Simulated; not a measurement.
What does this script print? It uses the program's Python interface.

`plan.py`
```python
'''What the engine would do for La2MgTiO6, without solving.'''

import dft as az

params = {
    'xc': 'PBE',
    'k_density': 2.5,
    'smearing': 'fixed',
}

lattice = az.Lattice.of(
    (2.81695188, 1.62636792, 4.52740831),
    (-2.81695188, 1.62636792, 4.52740831),
    (0.0, -3.25273585, 4.52740831),
)
sites = [
    ('La', (0.750394, 0.750394, 0.750394)),
    ('La', (0.249606, 0.249606, 0.249606)),
    ('Mg', (0.5, 0.5, 0.5)),
    ('Ti', (0.0, 0.0, 0.0)),
    ('O', (0.759299, 0.317096, 0.170066)),
    ('O', (0.170066, 0.759299, 0.317096)),
    ('O', (0.317096, 0.170066, 0.759299)),
    ('O', (0.240701, 0.682904, 0.829934)),
    ('O', (0.682904, 0.829934, 0.240701)),
    ('O', (0.829934, 0.240701, 0.682904)),
]
la2mgtio6 = az.Crystal(lattice=lattice)
for symbol, position in sites:
    la2mgtio6 = la2mgtio6.atom(symbol, position)

calculation = (
    la2mgtio6.calculation()
    .functional(params['xc'])
    .kpoints(density=params['k_density'])
    .occupations(params['smearing'])  # no smearing
)
session = calculation.session()
print('features:', ', '.join(session.active_features))
print('SCF threshold (eV):', session.dr2_threshold)
planned = session.plan(dry_run=True)
told = planned.describe()
for name in ('ecut_ev', 'ecutrho_ev', 'n_bands', 'nominal_top_band', 'n_pw_range', 'fft_dense', 'fft_smooth', 'n_sym_ops', 'cell_volume_ang3'):
    print(f'{name:18s} {told[name]}')
print('irreducible k-points and weights')
for k, weight in zip(told.kpoints_frac, told.kweights):
    print(f'  {k[0]:8.4f} {k[1]:8.4f} {k[2]:8.4f}  {weight:.5f}')
```

Running `python plan.py` prints:
```text
DeckWarning: basis.ecutwfc = 420 eV, auto-derived from the records' recommended cutoffs: set by La (normal level)
features: AnyPaw, Paw, PbeFamilyXc, StepOccupations
SCF threshold (eV): 1e-07
ecut_ev            420.0
ecutrho_ev         1680.0
n_bands            50
nominal_top_band   40
n_pw_range         [2421, 2448]
fft_dense          [40, 40, 40]
fft_smooth         [40, 40, 40]
n_sym_ops          6
cell_volume_ang3   124.45121545662363
irreducible k-points and weights
    0.0000   0.0000   0.0000  0.01562
    0.0000   0.0000   0.2500  0.09375
    0.0000   0.0000  -0.5000  0.04688
    0.0000   0.2500   0.2500  0.09375
    0.0000   0.2500  -0.5000  0.09375
    0.0000   0.2500  -0.2500  0.09375
    0.0000  -0.5000   0.2500  0.09375
    0.0000  -0.5000  -0.5000  0.04688
    0.2500   0.2500   0.2500  0.03125
    0.2500   0.2500  -0.5000  0.09375
    0.2500   0.2500  -0.2500  0.09375
    0.2500  -0.5000  -0.5000  0.09375
    0.2500  -0.5000  -0.2500  0.09375
   -0.5000  -0.5000  -0.5000  0.01562
```
(Warnings from the package without file and line.)

The structure comes from a database and needn't be a stable phase.

The run behind this (10 atoms in its input) took 0.9 s of wall time on one thread of Arm Neoverse V1. The host was shared, and the program was a development build.
